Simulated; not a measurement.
Re: largest V_zz and pressure against volume scale

Periodic Kohn-Sham DFT of a crystal at fixed atoms, scaled to volume_scale times the given cell; pressure positive in compression, energy less spherical unpolarised free atoms, largest_vzz the field gradient of largest size among the nuclei. The results are calculated, by an electronic-structure code.

The cell before it is scaled or strained (space group R-3m, No. 166):
```
Re
1.0
      1.3839     0.7990     6.6986
     -1.3839     0.7990     6.6986
      0.0000    -1.5980     6.6986
Re
3
Direct
  0.00000 0.00000 0.00000
  0.22217 0.22217 0.22217
  0.77783 0.77783 0.77783
```

Settings of every row: method all-electron PAW; functional PBE; relativity scalar; k mesh 15x15x15; filling fermi-dirac; smearing width 0.05 eV; nucleus gaussian.

Atom start moment: 0 on all atoms.

Limits: field gradient without spin-orbit coupling on heavy atoms; no gap: field gradients move with the k mesh; no spin-orbit coupling on heavy atoms; the cell comes from a prototype or a list of computed structures and needn't be the stable phase.

| row | volume scale | V (Å³/atom) | largest V_zz (1e21 V/m^2) | pressure (GPa) |
| --- | --- | --- | --- | --- |
| 1 | 0.94 | 13.925 | -8.608 | 30.548 |
| 2 | 0.96 | 14.221 | -8.466 | 20.611 |
| 3 | 0.98 | 14.517 | -8.326 | 11.684 |
| 4 | 0.99 | 14.666 | -8.246 | 7.567 |
| 5 | 1 | 14.814 | -8.161 | 3.666 |
| 6 | 1.01 | 14.962 | ? | ? |
| 7 | 1.02 | 15.11 | -7.981 | -3.533 |
| 8 | 1.04 | 15.406 | -7.784 | -9.992 |
| 9 | 1.06 | 15.703 | -7.582 | -15.784 |

Question: what largest V_zz and pressure should row 6 give?

Worked fit of largest V_zz. Take t = volume scale − 1. The shown rows have t = -0.06, -0.04, -0.02, -0.01, 0, 0.02, 0.04, 0.06. Least squares give largest V_zz = −8.1598 + 8.55 × t + 18.59 × t² 1e21 V/m^2; a straight line predicts inner rows, each left out in turn, worse (root mean square 0.024 against 0.0046 1e21 V/m^2). The rows lie off it by -0.002, 0.006, -0.003, -0.003, -0.001, 0.000, 0.004, -0.002 (root mean square 0.0031 1e21 V/m^2). The withheld row has t = 0.01, so the fit gives −8.1598 + 8.55 × (0.01) + 18.59 × (0.01)² = -8.072 1e21 V/m^2.

The calculation gave -8.074 1e21 V/m^2. The fit lies 0.002 1e21 V/m^2 (0.19 % of the column's range) above it; its largest miss of a shown row is 0.006 1e21 V/m^2.

Worked fit of pressure. Take u = (V_r/V)^(2/3) − 1 with V_r = 14.74 Å³ an atom, which is twice the finite (Eulerian) strain; such expansions in the strain, on which the Birch-Murnaghan equation of state is built, carry the rest volume and the bulk modulus. The shown rows have u = 0.03865, 0.02418, 0.01021, 0.00336, -0.00333, -0.01639, -0.02903, -0.04131. Least squares give pressure = 5.5815 + 582.167 × u + 1611.23 × u² + 983 × u³ GPa; a parabola predicts inner rows, each left out in turn, worse (root mean square 0.018 against 0.011 GPa). The rows lie off it by 0.002, -0.003, -0.010, 0.011, 0.005, -0.001, -0.007, 0.004 (root mean square 0.0064 GPa). The pressure vanishes at u = -0.0099, or V = 14.96 Å³ an atom, and there the bulk modulus at fixed shape and fractions is B = −V dP/dV = (2/3)(1 + u) dP/du = 364 GPa. Letting shape and atoms relax would as a rule lower it, by much in layered, chain or molecular crystals. The withheld row has u = -0.00992, so the fit gives 5.5815 + 582.167 × (-0.00992) + 1611.23 × (-0.00992)² + 983 × (-0.00992)³ = -0.036 GPa.

The calculation gave -0.031 GPa. The fit lies 0.005 GPa (16 % of the value, 0.011 % of the column's range) below it; its largest miss of a shown row is 0.011 GPa.

Time and hardware: 9 timed runs behind this (inputs of 3 atoms) took 3.1 to 4.9 min of wall time each (median 3.6 min), on one thread of Intel Xeon Platinum 8375C (Ice Lake) or Intel Xeon Platinum 8488C (Sapphire Rapids). Launch command: `dft run input.yaml --threads 1 --pin off --max-ram 6144MiB --backend cpu --events-out ev --progress --plain --runs-dir out`. The hosts were shared, so the times are rough. The program was a development build.
